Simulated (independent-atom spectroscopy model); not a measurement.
## Electron backscattering and penetration of TaInS₂

Material: TaInS₂, density 7.108 g/cm³ (from a DFT-relaxed cell). Monte Carlo simulation with 6000 electron tracks, free-atom Dirac elastic cross sections and the Joy-Luo stopping power; no straggling, secondaries or channelling.

Beam tilt 70° from the normal.

```tsv
beam (keV)	backscatter coefficient	mean exit energy / beam energy	depth holding 99 % of tracks (nm)	median deposition depth (nm)	radius holding 90 % of exits (nm)
3	0.61	0.78	63	13	40
10	0.62	0.83	390	96	220
25	0.66	0.84	1700	430	950
```

Run: 0.86 s of CPU time on 1 thread of Intel(R) Xeon(R) Processor @ 2.60GHz (shared host), peak memory 0.87 GiB.
